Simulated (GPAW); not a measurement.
# PtS (P4_2/mmc) in GPAW: single point with PBE

Aim: the single point of PtS with PBE.

All numbers are computed with GPAW 26.7.0; they aren't measurements. Logs are shortened: lines on timing, memory, paths and dates and some standing lists are left out, and cuts for length are marked. The log counts tension as positive stress, the text compression.

**1. The structure**

The structure is tetragonal, space group P4_2/mmc (No. 131). The conventional cell has a = 3.494 Å, b = 3.494 Å, c = 6.116 Å, α = 90.00°, β = 90.00°, γ = 90.00°. Pt (site symmetry mmm) is surrounded by 4 S at 2.32 Å. S (site symmetry -4m2) has 4 Pt at 2.32 Å as nearest neighbours.

The cell comes from a database or a generator and needn't be the stable form of this composition.

**2. Single point, PBE**

Input file run.py:

```python
from ase.dft.bandgap import bandgap
from ase.io import read, write
from ase.units import GPa
from gpaw import GPAW, PW

atoms = read('POSCAR')

calc = GPAW(mode=PW(500),
            xc='PBE',
            kpts={'size': (6, 6, 3), 'gamma': True},
            occupations={'name': 'fermi-dirac', 'width': 0.05},
            nbands=39,
            maxiter=120,
            txt='gpaw.txt')
atoms.calc = calc
energy = atoms.get_potential_energy()
forces = atoms.get_forces()
stress = atoms.get_stress()
calc.write('gs.gpw')
write('result.traj', atoms)
print(f'Energy: {energy:.6f} eV')
print('Forces (eV/A):')
print(forces.round(4))
print('Stress (GPa):', (stress / GPa).round(3))
print('Fermi level:', round(calc.get_fermi_level(), 4), 'eV')
print(f'Gap: {bandgap(calc)[0]:.4f} eV, direct: {bandgap(calc, direct=True)[0]:.4f} eV')
```

Input file POSCAR:

```
PtS
1.0
    3.4944617300      0.0000000000      0.0000000000
    0.0000000000      3.4944617300      0.0000000000
    0.0000000000      0.0000000000      6.1162938900
Pt S
2 2
Direct
    0.0000000000      0.5000000000      0.0000000000
    0.5000000000      0.0000000000      0.5000000000
    0.0000000000      0.0000000000      0.2500000000
    0.0000000000      0.0000000000      0.7500000000
```

Potentials or basis: GPAW PAW data sets (gpaw-data 1.2.1), pw.

Started as:

```
$ OMP_NUM_THREADS=1 python run.py
```

gpaw.txt:

```text
__  _  _
 | _ |_)|_||  |
 |__||  | ||/\| - 26.7.0

Input parameters:
  mode=PW(ecut=500.0),
  kpts=MonkhorstPack(size=(6, 6, 3), gamma=True),
  maxiter=120,
  nbands=39,
  occupations=Occupations(name='fermi-dirac', width=0.05),
  xc=XC(name='PBE')

Diagonalizing LCAO Hamiltonian
Converting LCAO to pw mode
   .--------.
  /|        |
 * |        |
 | |        |
 S |        |
 | |        |
 | | Pt     |
 | |        |
 S .--------.
 |Pt       /
 *--------*

Atoms  # Å, Bohr magnetons
|   | symbol |        x |        y |        z |    initial magnetic moments |
|---|--------|----------|----------|----------|-----------------------------|
| 0 |     Pt | 0.000000 | 1.747231 | 0.000000 | ( 0.0000,  0.0000,  0.0000) |
| 1 |     Pt | 1.747231 | 0.000000 | 3.058147 | ( 0.0000,  0.0000,  0.0000) |
| 2 |      S | 0.000000 | 0.000000 | 1.529073 | ( 0.0000,  0.0000,  0.0000) |
| 3 |      S | 0.000000 | 0.000000 | 4.587220 | ( 0.0000,  0.0000,  0.0000) |

Unit cell  # Å
| periodic |        x |        y |        z |  lengths |    angles |
|----------|----------|----------|----------|----------|-----------|
|      yes | 3.494462 | 0.000000 | 0.000000 | 3.494462 | 90.000000 |
|      yes | 0.000000 | 3.494462 | 0.000000 | 3.494462 | 90.000000 |
|      yes | 0.000000 | 0.000000 | 6.116294 | 6.116294 | 90.000000 |

Number of symmetries: 8
Symmetry operations  # r_c * U_cc + t_c -> r_c
|   | kind |            matrix            |
|---|------|------------------------------|
| 0 |  E   |  1, 0, 0,  0, 1, 0,  0, 0, 1 |
| 1 |  σ   |  1, 0, 0,  0, 1, 0,  0, 0,-1 |
| 2 |  σ   |  1, 0, 0,  0,-1, 0,  0, 0, 1 |
| 3 |  C2  |  1, 0, 0,  0,-1, 0,  0, 0,-1 |
| 4 |  σ   | -1, 0, 0,  0, 1, 0,  0, 0, 1 |
| 5 |  C2  | -1, 0, 0,  0, 1, 0,  0, 0,-1 |
| 6 |  C2  | -1, 0, 0,  0,-1, 0,  0, 0, 1 |
| 7 |  i   | -1, 0, 0,  0,-1, 0,  0, 0,-1 |

BZ-sampling:
  Number of BZ points: 108
  Number of IBZ points: 32

  Monkhorst-Pack size: [6, 6, 3]
  Monkhorst-Pack shift: [0.08333333333333333, 0.08333333333333333, 0.0]

K-points  # in reciprocal-cell coordinates
|     |                                coordinates |     weight |
|-----|--------------------------------------------|------------|
|   0 | (  0.00000000,   0.00000000,   0.00000000) | 0.00925926 |
|   1 | (  0.00000000,   0.00000000,   0.33333333) | 0.01851852 |
|   2 | (  0.00000000,   0.16666667,   0.00000000) | 0.01851852 |
|   3 | (  0.00000000,   0.16666667,   0.33333333) | 0.03703704 |
|   4 | (  0.00000000,   0.33333333,   0.00000000) | 0.01851852 |
|   5 | (  0.00000000,   0.33333333,   0.33333333) | 0.03703704 |
|   6 | (  0.00000000,   0.50000000,   0.00000000) | 0.00925926 |
|   7 | (  0.00000000,   0.50000000,   0.33333333) | 0.01851852 |
|   8 | (  0.16666667,   0.00000000,   0.00000000) | 0.01851852 |
|   9 | (  0.16666667,   0.00000000,   0.33333333) | 0.03703704 |
| ... |                                            |            |
|  31 | (  0.50000000,   0.50000000,   0.33333333) | 0.01851852 |

Plane wave coefficients: 1910
Cutoff: 500.0 eV

Spin-components: 1 (collinear spins)
Bands:           39
Projectors:      22
Spin-degeneracy: 2
Datatype:        complex128

Parallelization:
  kpt:    1
  domain: 1
  band:   1

Density:
  Valence electrons: 44.0
  Components: 1
  Grid points: [20 20 32]
  Charge: 0.0  # |e|

Potential:
  Grid points: [20 20 32]

species:
  Pt:
    name:    Platinum
    Z:       78.0
    valence: 16
    core:    62
    charge:  0.0  # [|e|]
    compensation charges:
      type: gauss
      rc: 0.41  # [Å]
      lmax: 2
    cutoffs:
      filter: 2.26  # [Å]
      core: 2.26  # [Å]
    projectors
    | kind |    occ | energy [eV] | rcut [Å] |
    |------|--------|-------------|----------|
    |   6s |  1.000 |      -5.628 |    1.307 |
    |   5p |  6.000 |     -56.051 |    1.371 |
    |   6p |  0.000 |      -0.845 |    1.371 |
    |   5d |  9.000 |      -6.153 |    1.307 |
    |    s |        |      21.583 |    1.307 |
    |    d |        |      21.058 |    1.307 |

    Using partial waves for Pt as LCAO basis

  S:
    name:    Sulfur
    Z:       16.0
    valence: 6
    core:    10
    charge:  0.0  # [|e|]
    compensation charges:
      type: gauss
      rc: 0.24  # [Å]
      lmax: 2
    cutoffs:
      filter: 1.77  # [Å]
      core: 1.66  # [Å]
    projectors
    | kind |    occ | energy [eV] | rcut [Å] |
    |------|--------|-------------|----------|
    |   3s |  2.000 |     -17.254 |    0.974 |
    |   3p |  4.000 |      -7.008 |    0.979 |
    |    s |        |       9.957 |    0.974 |
    |    p |        |      20.203 |    0.979 |
    |    d |        |       0.000 |    0.900 |

    Using partial waves for S as LCAO basis

Reference energy: -1022465.965330  # eV

eigensolver:
  PPCG
  Converge bands: occupied
  niter=2

density mixing:
  MSR1-Mixer
  Pratt-step length: 0.05
  Maximum mixing coefficient: 0.75
  Old densities: 10
  SVD Regularization: 0.005
  Good broyden scale: 1.0
  Trust region scale: 1.0
  Backstep threshold: 4.0
  History deletion threshold: 6.0
  Fourier metric: weight=20.0, sigma=0.015

occupation numbers:
  Fermi-Dirac:
    width: 0.0500  # eV

poisson solver:
  ecut: 4000.0  # eV

xc functional:
  name: PBE with 2 nearest neighbor stencil

convergence criteria:
- Maximum [total energy] change in last 3 cyles: 0.0005 eV / valence electron
- Maximum integral of absolute [dens]ity change: 0.0001 electrons / valence electron
- Maximum integral of absolute [eigenst]ate change: 4e-08 eV^2 / valence electron
maximum number of iterations: 120

SCF iterations
|iter     | |      energy | eigst |  dens |
|---------|-|-------------|-------|-------|
|iter:   1| |  -23.414455 | +0.58 |       |
|iter:   2| |  -23.565083 | -1.12 | -1.20 |
|iter:   3| |  -24.737453 | -0.94 | -1.21 |
|iter:   4| |  -22.743939 | -1.38 | -1.15 |
|iter:   5| |  -22.754128 | -2.68 | -1.85 |
|iter:   6| |  -22.708866 | -3.31 | -2.05 |
|iter:   7| |  -22.708976 | -4.24 | -2.64 |
|iter:   8| |  -22.709092c| -5.17 | -3.22 |
|iter:   9| |  -22.709114c| -6.02 | -3.72 |
|iter:  10| |  -22.709114c| -7.40 | -4.66c|
|iter:  11| |  -22.709114c| -7.54c| -5.03c|

Converged in 11 steps
Energy contributions relative to reference atoms: (reference = -1022465.965330)

Energy contributions:
  Kinetic:          -1.283984
  Coulomb:          -1.872160
  Zero:             -1.001635
  External:          0.000000
  Xc:              -18.551107
  Entropy:          -0.000455
  Spinorbit:         0.000000
  ----------------------------
  Free energy:     -22.709342
  Extrapolated:    -22.709114

dipole moment: (-34.330314, -34.330312, -20.942595)  # |e|*Ang

Fermi level: 7.589
Eigenvalues  # (at kpt = [0.000, 0.000, 0.000])
| band index |      eig [eV] | occ [0-2] |
|------------|---------------|-----------|
|          0 |       -45.456 |     2.000 |
|        ... |               |           |
|         14 |         4.634 |     2.000 |
|         15 |         4.634 |     2.000 |
|         16 |         5.196 |     2.000 |
|         17 |         5.196 |     2.000 |
|         18 |         5.229 |     2.000 |
|         19 |         5.483 |     2.000 |
[... 8 lines left out ...]
|         28 |        14.957 |     0.000 |
|         29 |        14.957 |     0.000 |
|        ... |               |           |
|         38 |        24.501 |     0.000 |

Gap: 0.381 eV
Transition (v -> c):
  (s=0, k=30, n=21, [0.50, 0.50, 0.00]) -> (s=0, k=30, n=22, [0.50, 0.50, 0.00])
No difference between direct/indirect transitions

Forces  # eV/Ang
|       x |       y |        z |
|---------|---------|----------|
| 0.00000 | 0.00000 |  0.00000 |  # Pt   0
| 0.00000 | 0.00000 |  0.00000 |  # Pt   1
| 0.00000 | 0.00000 | -0.00009 |  # S    2
| 0.00000 | 0.00000 |  0.00009 |  # S    3

Stress tensor  # eV/Ang^3
|         x |         y |         z |
|-----------|-----------|-----------|
| -0.017912 |  0.000000 |  0.000000 |
|  0.000000 | -0.017909 |  0.000000 |
|  0.000000 |  0.000000 | -0.018271 |

# Writing to gs.gpw (mode='')
```

It took 42 s on 1 thread of Arm Neoverse V1, shared host; peak memory 0.19 GiB.

What came out:

```yaml
Free_energy: -22.7093 eV
Pressure: 2.9 GPa
Band_gap_on_the_k_mesh: 0.38 eV, direct
```

Caveat: the cutoff is short for stress and forces, so pressures can be off by a GPa or more; spin-orbit coupling is left out, which moves the levels of the heavy elements; an odd mesh through Γ misses points on the zone boundary, where band edges often lie.
